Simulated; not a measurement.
# CuO (P1): further runs, part 2 of 3

## (3) Band structure, LDA+U (a zone-boundary wave of random shape, sigma 0.4 Å)

Contents of input.yaml:

```yaml
crystal:
  lattice:
    - [2.34185, -1.7113, 0.0]
    - [-1.49182, -1.7113, -5.05787]
    - [2.34185, 5.1339, 0.0]
  atoms:
    - { symbol: Cu, position: [0.32132716, 0.95657656, 0.29054178] }
    - { symbol: Cu, position: [0.67867284, 0.04342344, 0.70945822] }
    - { symbol: Cu, position: [0.3225567, 0.52186451, 0.68364633] }
    - { symbol: Cu, position: [0.6774433, 0.47813549, 0.31635367] }
    - { symbol: O, position: [0.41767164, 0.70732048, 0.00989985] }
    - { symbol: O, position: [0.41392836, 0.79267952, 0.65850015] }
    - { symbol: O, position: [0.22493959, 0.34816805, 0.07342398] }
    - { symbol: O, position: [0.94346041, 0.15183195, 0.25817602] }
hamiltonian:
  xc: lda
  pseudopotentials: { kind: paw }
  hubbard: { sites: [{ species: Cu, l: d, u_eff: 4.0 }] }
kpoints:
  mp_grid: { grid: [9, 5, 5] }
  band_path:
    path:
      - [[0.5, 0.0, 0.0], [0.0, 0.0, 0.0], [0.0, -0.5, 0.0]]
      - [[0.5, -0.5, 0.0], [0.0, 0.0, 0.0], [0.0, 0.5, -0.5]]
      - [[0.5, 0.5, -0.5], [0.0, 0.0, 0.0], [0.0, 0.0, -0.5]]
      - [[0.5, 0.0, -0.5], [0.0, 0.0, 0.0]]
    npoints: 10
scf:
  occupations: { method: fermi_dirac, width: 0.05 }
  n_extra_bands: 20
output:
  forces: true
  stress: true
  eigenvalues: true
  fatbands: true
```

Potentials or basis: built-in PAW.

Run with:

```sh
$ dft run input.yaml --threads 4 --pin off --max-ram 11264MiB --backend cpu --events-out ev --progress --plain --runs-dir out
```

It took 57 s on 4 threads of Arm Neoverse V2, shared host; peak memory 0.87 GiB.

It converged, with:

```yaml
Free_energy: -28424.1160 eV
Pressure: 41.8 GPa
Largest_force: 15.579 eV/Å
Band_gap_on_the_k_mesh: none (metal or under the smearing width)
```

Forces on the atoms (eV/Å):
```
Cu    3.416  -0.561   2.522
Cu    5.096  -5.204 -13.772
Cu    0.251   2.010   7.780
Cu    5.110   0.088  -2.894
O     1.891   1.958   1.040
O    -5.465   1.659   6.625
O    -6.636  -1.427   2.412
O    -3.664   1.476  -3.715
```

Stress tensor (GPa, compression positive):
```
35.44  1.59 -2.60
 1.59 25.53 18.87
-2.60 18.87 64.43
```

Levels at the corners of the path, in eV from the Fermi level:
```
point  band 47  band 48  band 49  band 50  band 51  band 52  band 53  band 54
    X    -1.37    -0.73    -0.66    -0.33    -0.03     0.76     3.08     4.46
    Γ    -0.69    -0.48    -0.29     0.07     0.19     0.49     0.70     4.57
    Y    -1.00    -0.48    -0.39     0.13     0.38     0.63     1.59     2.58
    L    -1.35    -0.80    -0.60    -0.16     0.45     0.83     2.84     4.42
    Γ    -0.69    -0.48    -0.29     0.07     0.19     0.49     0.70     4.57
    Z    -0.80    -0.79    -0.58    -0.38    -0.05     0.59     1.88     2.53
    N    -1.11    -1.05    -0.67    -0.34     0.06     0.55     3.22     4.59
    Γ    -0.69    -0.48    -0.29     0.07     0.19     0.49     0.70     4.57
    M    -0.84    -0.51    -0.34    -0.26     0.27     0.80     1.84     3.67
    R    -1.29    -1.03    -0.47    -0.40    -0.09     0.43     2.64     4.53
    Γ    -0.69    -0.48    -0.29     0.07     0.19     0.49     0.70     4.57
```

Eigenvalues of the final occupation matrices:
```
  site  spin  trace               eigenvalues
site 1     1   4.74  0.88 0.93 0.96 0.98 0.99
site 2     1   4.80  0.87 0.96 0.98 0.99 1.00
site 3     1   4.75  0.81 0.97 0.98 0.99 0.99
site 4     1   4.77  0.86 0.96 0.97 0.99 0.99
```

Caveat: the pressure on the cell as given is tens of GPa; the pressure holds a Pulay correction of +0.9 GPa for the finite cutoff; the run has no spin polarisation; U without spin polarisation on a metal has little footing; the PAW data sets come from PBE, with cores solved anew for the run's functional, which leaves a small shift of forces and pressure; forces of over 1 eV/Å show positions far from the minimum, so gaps and moduli don't describe the material at rest.

## (4) Band structure, LDA+U (a zone-boundary wave of random shape, sigma 0.4 Å)

input.yaml, as its differences from that of step 3:

```diff
@@ -17,3 +17,3 @@
   pseudopotentials: { kind: paw }
-  hubbard: { sites: [{ species: Cu, l: d, u_eff: 4.0 }] }
+  hubbard: { sites: [{ species: Cu, l: d, u_eff: 5.0 }] }
 kpoints:
@@ -34,2 +34,2 @@
   eigenvalues: true
-  fatbands: true
+  fatbands: false
```

Potentials or basis: built-in PAW.

Run with:

```sh
$ dft run input.yaml --threads 4 --pin off --max-ram 11264MiB --backend cpu --events-out ev --progress --plain --runs-dir out
```

Output:

```text
Warning: RAYON_NUM_THREADS=4 ignored (pool sized by the plan → 4); use --threads N
Cu: projections on atomic orbitals take those of the free atom [Ne] 3s2 3p6 3d10 4s1, of charge +0.00 (hamiltonian.pseudopotentials.projection_atoms); the dataset's partial waves leave at most 2.0e-6 of an orbital's norm unspanned inside its sphere
O: projections on atomic orbitals take those of the free atom [He] 2s2 2p4, of charge +0.00 (hamiltonian.pseudopotentials.projection_atoms); the dataset's partial waves leave at most 1.9e-8 of an orbital's norm unspanned inside its sphere
scf.n_extra_bands = 20 over 50 filled bands (N_el = 100.0): the run solves 70 bands
Engine: dft, aarch64-unknown-linux-gnu
Pseudopotentials: kind: paw
Pseudopotential: Cu, paw, valence charge 19, recommended cutoff 420 eV (normal), Cu.paw
Pseudopotential: O, paw, valence charge 6, recommended cutoff 420 eV (normal), O.paw
Functional definition: SPW92
  exchange = slater_x
  correlation = pw_c
Crystal: 8 atoms, lattice volume = 81.080 Å³
Basis set: ecut = 420 eV, 1587 PW (Γ)
Bands: 70, of which v1, the nominal top of the filled ones, is band 50 counted from 1 (49 counted from 0)
Symmetry: 1 space group operations
[... 60 lines left out ...]
  E_smearing   = -0.034695  (= −TS)
  E_closure    = 0.000000  (closes the sum)
  Σ components = -28423.296572   (vs F -28423.296572, Δ=0.00e0)
--- Forces (eV/Å), atoms counted from 1 ---
  atom   1  Cu     3.52394147    -0.46161366     2.54924387
  atom   2  Cu     5.13970366    -5.29554688   -13.92301710
  atom   3  Cu     0.20420578     1.98469906     7.90780976
  atom   4  Cu     5.22831129     0.14454630    -3.02907212
  atom   5  O      1.92322605     1.93102318     1.11917437
  atom   6  O     -5.51718444     1.74389217     6.74238196
  atom   7  O     -6.76671706    -1.44034358     2.46120144
  atom   8  O     -3.73552414     1.39321851    -3.82770874
  max |Σ_I F_I| component: 1.25e-4 eV/Å
--- Stress (GPa, compression-positive) ---
       36.316799       1.514346      -2.802101
        1.514348      25.635504      18.347300
       -2.802103      18.347299      65.543239
  P = ⅓ Tr σ = 42.4985 GPa (424.985 kbar)
--- Band table (eV; the first three rows and the last of 113) ---
  k-point 0: bands = ["-100.3924", "-99.8630", "-99.6534", "-99.5981", "-58.4933", "-58.3112", "-58.0024", "-57.9842", "-57.9259", "-57.7755", "-57.6886", "-57.4547", "-57.3932", "-57.3839", "-57.2016", "-57.1963", "-9.0629", "-8.4038", "-6.9130", "-6.4651", "2.2674", "3.1374", "3.4221", "4.0929", "4.2029", "4.4371", "4.6225", "5.0117", "5.4854", "5.7291", "5.9788", "6.0896", "6.2322", "6.4122", "6.5855", "6.7250", "7.0612", "7.2420", "7.4302", "7.5854", "7.7842", "8.1704", "8.4683", "9.1827", "9.5093", "10.1846", "10.4072", "10.6187", "10.8337", "11.2055", "11.3051", "11.6441", "11.8371", "15.8004", "16.2099", "18.3745", "19.7997", "20.9889", "21.2456", "24.4474", "24.5744", "25.3226", "26.5003", "26.6305", "27.5703", "28.3450", "29.2188", "29.4785", "30.1375", "30.5850"]
  k-point 1: bands = ["-100.3923", "-99.8629", "-99.6532", "-99.5980", "-58.4933", "-58.3112", "-58.0024", "-57.9842", "-57.9259", "-57.7755", "-57.6886", "-57.4547", "-57.3933", "-57.3839", "-57.2015", "-57.1963", "-9.0160", "-8.4442", "-6.9370", "-6.4580", "2.2810", "3.0852", "3.4745", "3.9788", "4.1856", "4.5060", "4.7006", "5.1170", "5.4829", "5.7041", "5.9476", "6.0960", "6.2668", "6.4186", "6.5856", "6.7742", "7.0876", "7.2510", "7.3949", "7.5550", "7.7350", "8.2589", "8.4860", "8.9707", "9.3834", "10.2022", "10.3110", "10.6256", "10.8218", "11.0726", "11.3283", "11.7517", "12.1763", "15.6488", "16.1597", "18.2740", "19.9186", "20.7129", "21.9952", "23.9133", "24.3807", "25.4263", "26.1579", "27.1612", "27.6606", "28.4768", "28.7101", "29.5138", "30.0499", "30.4243"]
  k-point 2: bands = ["-100.3921", "-99.8626", "-99.6529", "-99.5978", "-58.4933", "-58.3112", "-58.0024", "-57.9842", "-57.9259", "-57.7755", "-57.6886", "-57.4547", "-57.3934", "-57.3839", "-57.2015", "-57.1964", "-8.9193", "-8.5305", "-6.9731", "-6.4489", "2.3012", "3.0506", "3.5002", "3.7691", "4.3151", "4.6212", "4.7226", "5.1970", "5.5043", "5.7113", "5.9558", "6.1094", "6.2877", "6.4969", "6.6424", "6.7983", "7.1093", "7.1974", "7.3435", "7.4756", "7.7044", "8.2767", "8.5026", "8.7148", "9.2814", "10.1316", "10.2664", "10.6123", "10.7839", "10.8660", "11.3828", "11.8991", "12.8579", "15.0546", "16.1926", "18.1428", "20.0761", "20.9440", "22.5329", "23.6729", "24.0661", "24.9034", "26.1840", "27.1149", "27.6350", "28.5598", "29.0348", "29.4727", "30.0930", "30.4992"]
  k-point 112: bands = ["-100.3919", "-99.8620", "-99.6523", "-99.5978", "-58.4925", "-58.3103", "-58.0077", "-57.9866", "-57.9395", "-57.7790", "-57.6875", "-57.4614", "-57.3933", "-57.3831", "-57.2103", "-57.2038", "-8.6030", "-7.9133", "-6.9155", "-6.2340", "2.2813", "3.2054", "3.4464", "3.5746", "3.8040", "4.2114", "4.6576", "5.3020", "5.4299", "5.6221", "5.7113", "6.1596", "6.3448", "6.5267", "6.7472", "7.1514", "7.2495", "7.5050", "7.5972", "7.6486", "7.9238", "8.1293", "8.4150", "8.8348", "9.1845", "9.5220", "9.8646", "10.1289", "10.5193", "10.9465", "11.3741", "11.7150", "13.9426", "15.6101", "16.5324", "17.6256", "19.3617", "19.5674", "21.0509", "22.1068", "22.4525", "23.7899", "24.5197", "26.2413", "26.5077", "27.4736", "27.6755", "28.5791", "29.4596", "29.9684"]
Occupation matrices written to <dir>
```

bands.tsv:

```text
[... 96 lines left out ...]
```

occupation_matrices:

```text
# The occupation matrices of the corrected shells as a run of the program 0.0.0 ended. An entry of
# hamiltonian.hubbard.sites starts from them by `starting_ns: <path of this file>`, where that key's refused
# combinations let it.
# Free energy -28423.296572 eV.
[... 47 lines left out ...]
  site3_d:
    matrix:
      - [0.9662148130452802, 0.030638821101514592, 0.001437941627599948, 0.01374674947222122, 0.017351505624789557]
      - [0.030638821101514592, 0.9063814138995029, -0.0013897735818339289, -0.04410252923445199, -0.009649487645118979]
      - [0.001437941627599948, -0.0013897735818339289, 0.9914981316402862, -0.0050754171531532406, -0.005379655224968019]
      - [0.013746749472221221, -0.04410252923445199, -0.0050754171531532406, 0.9461835803304697, -0.011191003101864775]
      - [0.017351505624789557, -0.009649487645118979, -0.005379655224968019, -0.011191003101864777, 0.97492447489655]
```

Wall time 49 s (4 threads of Arm Neoverse V2, shared host); peak memory 0.87 GiB.

Results:

```
Free energy            : -28423.2966 eV
Pressure               : 42.5 GPa
Largest force          : 15.758 eV/Å
Band gap on the k mesh : none (metal or under the smearing width)
```

Forces in eV/Å, atoms in the order of the input:
```
Cu    3.524  -0.462   2.549
Cu    5.140  -5.296 -13.923
Cu    0.204   1.985   7.908
Cu    5.228   0.145  -3.029
O     1.923   1.931   1.119
O    -5.517   1.744   6.742
O    -6.767  -1.440   2.461
O    -3.736   1.393  -3.828
```

Levels at the corners of the path, in eV from the Fermi level:
```tsv
point	band 46	band 47	band 48	band 49	band 50	band 51	band 52	band 53	band 54	band 55
X	-1.64	-1.44	-0.74	-0.68	-0.34	-0.03	0.77	3.18	4.57	5.20
Γ	-0.93	-0.71	-0.50	-0.29	0.09	0.19	0.52	0.72	4.68	5.09
Y	-1.11	-0.99	-0.49	-0.39	0.12	0.38	0.63	1.65	2.67	5.65
L	-1.47	-1.37	-0.82	-0.63	-0.18	0.47	0.83	2.96	4.54	5.28
Γ	-0.93	-0.71	-0.50	-0.29	0.09	0.19	0.52	0.72	4.68	5.09
Z	-1.01	-0.82	-0.81	-0.59	-0.39	-0.06	0.60	1.94	2.63	5.97
N	-1.50	-1.15	-1.08	-0.68	-0.34	0.06	0.56	3.33	4.70	5.62
Γ	-0.93	-0.71	-0.50	-0.29	0.09	0.19	0.52	0.72	4.68	5.09
M	-1.01	-0.86	-0.52	-0.36	-0.26	0.27	0.80	1.90	3.78	5.08
R	-1.52	-1.32	-1.06	-0.48	-0.42	-0.10	0.43	2.75	4.65	5.42
Γ	-0.93	-0.71	-0.50	-0.29	0.09	0.19	0.52	0.72	4.68	5.09
```

Eigenvalues of the final occupation matrices:
```csv
site,spin,trace,eigenvalues
site 1,1,4.76,0.89 0.93 0.97 0.98 0.99
site 2,1,4.81,0.88 0.96 0.98 0.99 1.00
site 3,1,4.76,0.82 0.97 0.98 0.99 0.99
site 4,1,4.79,0.86 0.97 0.97 0.99 0.99
```

Caveat: the pressure on the cell as given is tens of GPa; the pressure holds a Pulay correction of +0.9 GPa for the finite cutoff; the run has no spin polarisation; U without spin polarisation on a metal has little footing; the PAW data sets come from PBE, with cores solved anew for the run's functional, which leaves a small shift of forces and pressure; forces of over 1 eV/Å show positions far from the minimum, so gaps and moduli don't describe the material at rest.

(Continued in part 3 of 3.)
